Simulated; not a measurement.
OsSi: strain energy, fitted

OsSi, Pm-3m, a = 2.936 Å. The structure is a Materials Project entry; whether it is the stable form wasn't checked. The program: r2SCAN, PAW, 500 eV, Γ-centred 14×14×14 mesh on 2 atoms, Gaussian smearing 0.10 eV; no spin polarisation. Series: uniaxial strain along c, with a, b and atoms relaxed; x is the strain in per cent. y is the free energy over the unstrained cell, V0 = 12.650 Å³/atom.

| x (%) | y (meV/atom) |
| --- | --- |
| -6.0 | ? |
| -4.0 | 38.60 |
| -2.0 | 9.05 |
| 0.0 | 0.00 |
| 2.0 | 8.22 |
| 4.0 | 31.26 |
| 6.0 | 66.73 |

Q: Fit y = c2 x² + c3 x³ to the other rows, turn c2 into a modulus, and predict the missing energy.

A: Least squares on the rows shown. y = 2.1858 x² − 0.055651 x³. In eV per unit strain² c2 is 21.86; this is Young's modulus along the axis (E = ½ Y V0 ε²): 2 × 21.86 × 160.2 / (12.650) = 554 GPa. At x = -6.0 the fit asked for gives 90.71 meV/atom. The run gave 92.13 meV/atom, so the fit is 1.42 meV/atom too low, 1.5 % of the span of the series, against an rms of 0.11 meV/atom on the fitted rows. The row lies outside the fitted range. With a term in x⁴ added, a fit to the same known rows predicts 91.55 meV/atom, which recovers part of the miss; the known rows don't hold the rest.

Spin–orbit coupling is left out, which can shift energies with elements as heavy as these.

Wall-clock times with 2 atoms in the input, where recorded: r2SCAN single point, 6.6 s; r2SCAN cell relaxation (6 runs), 35 to 38 s each. They ran on one thread (processor not recorded). The times give a sense of scale, and aren't a controlled comparison. The program was a development build.
